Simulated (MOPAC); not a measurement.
# How the settings of MOPAC move a run on SrC2

Simulated with MOPAC 23.2.5. This is a test of settings. The cell began as a database structure and was relaxed with r2SCAN in plane waves (unnamed code). All runs are without spin polarisation.

Space group I4/mmm (No. 139), tetragonal; conventional cell a = 4.101 Å, c = 6.806 Å, 19.08 Å³ an atom. Sr is surrounded by 10 C at 2.78–2.97 Å; C is surrounded by 1 C at 1.25 Å and 5 Sr at 2.78–2.97 Å.

The base run uses PM7 on a cluster of 48 atoms.

```
PM7 1SCF GRADIENTS AUX(PRECISION=6) THREADS=1
crystal as a cluster of 2x2x2 conventional cells

Sr 0.000000 1 0.000000 1 0.000000 1
C 0.000000 1 0.000000 1 2.776508 1
C 0.000000 1 0.000000 1 4.029354 1
Sr 4.100952 1 0.000000 1 0.000000 1
C 4.100952 1 0.000000 1 2.776508 1
C 4.100952 1 0.000000 1 4.029354 1
Sr 0.000000 1 4.100952 1 0.000000 1
C 0.000000 1 4.100952 1 2.776508 1
C 0.000000 1 4.100952 1 4.029354 1
Sr 0.000000 1 0.000000 1 6.805862 1
C 0.000000 1 0.000000 1 9.582370 1
C 0.000000 1 0.000000 1 10.835215 1
Sr 2.050476 1 2.050476 1 3.402931 1
C 2.050476 1 2.050476 1 6.179439 1
C 2.050476 1 2.050476 1 7.432284 1
Sr 4.100952 1 4.100952 1 0.000000 1
C 4.100952 1 4.100952 1 2.776508 1
C 4.100952 1 4.100952 1 4.029354 1
Sr 4.100952 1 0.000000 1 6.805862 1
C 4.100952 1 0.000000 1 9.582370 1
C 4.100952 1 0.000000 1 10.835215 1
Sr 6.151428 1 2.050476 1 3.402931 1
C 6.151428 1 2.050476 1 6.179439 1
[... 11 lines left out ...]
C 4.100952 1 4.100952 1 9.582370 1
C 4.100952 1 4.100952 1 10.835215 1
Sr 6.151428 1 6.151428 1 3.402931 1
C 6.151428 1 6.151428 1 6.179439 1
C 6.151428 1 6.151428 1 7.432284 1
Sr 6.151428 1 2.050476 1 10.208792 1
C 6.151428 1 2.050476 1 12.985300 1
C 6.151428 1 2.050476 1 0.626423 1
Sr 2.050476 1 6.151428 1 10.208792 1
C 2.050476 1 6.151428 1 12.985300 1
C 2.050476 1 6.151428 1 0.626423 1
Sr 6.151428 1 6.151428 1 10.208792 1
C 6.151428 1 6.151428 1 12.985300 1
C 6.151428 1 6.151428 1 0.626423 1
Tv 8.201905 1 0.000000 1 0.000000 1
Tv 0.000000 1 8.201905 1 0.000000 1
Tv 0.000000 1 0.000000 1 13.611723 1
```

Command: `mopac run.mop`. It took 1.5 s on 1 thread of Arm Neoverse V2 (shared host), peak memory 0.02 GiB.

It converged with a gap of 8.41 eV. MOPAC's gap is a Hartree-Fock orbital gap, usually far wider than a measured one, and its energy is the heat of formation.

Each further run moved one setting: method (Hamiltonian); SCFCRT (SCF criterion); cluster (size of the cluster in conventional cells). Changes are from the base run, which isn't itself converged in every setting; energies of another Hamiltonian, functional, basis or charge aren't compared.

| setting | how it ended | gap change (eV) | energy change (meV/atom) | time (s) |
| --- | --- | --- | --- | --- |
| method = MNDOD | refused | – | – | 0.04 |
| method = MNDO | converged | -0.55 | – | 1.2 |
| method = RM1 | refused | – | – | 0.04 |
| method = PM6-ORG | refused | – | – | 0.04 |
| SCFCRT = 1e-2 (poor on purpose) | converged | 0.01 | 0.2 | 1.3 |
| cluster = 1x1x1 (poor on purpose) | refused | – | – | 0.04 |

With method = MNDOD nothing was computed: the Hamiltonian has no parameters for an element here. With method = RM1 nothing was computed: the Hamiltonian has no parameters for an element here. With method = PM6-ORG nothing was computed: the Hamiltonian has no parameters for an element here. SCFCRT = 1e-2 changes nothing that matters here. With cluster = 1x1x1 nothing was computed: the program refuses so small a cluster.

The end of the log, shortened, for method = MNDOD:

```
    NO.       ATOM           X           Y           Z
  C: (MNDO): M.J.S. DEWAR, W. THIEL, J. AM. CHEM. SOC., 99, 4899, (1977)
 DATA ARE NOT AVAILABLE FOR ELEMENT NO. 38
          SOME ELEMENTS HAVE BEEN SPECIFIED FOR WHICH
          NO PARAMETERS ARE AVAILABLE.  CALCULATION STOPPED.
          Parameters for some elements are missing
           Empirical Formula: C32 Sr16  =    48 atoms
 *     Error and normal termination messages reported in this calculation     *
 * Parameters for some elements are missing                                   *
 * JOB ENDED NORMALLY                                                         *
 TOTAL JOB TIME:             0.00 SECONDS
 == MOPAC DONE ==
```

Spin-orbit coupling is left out.
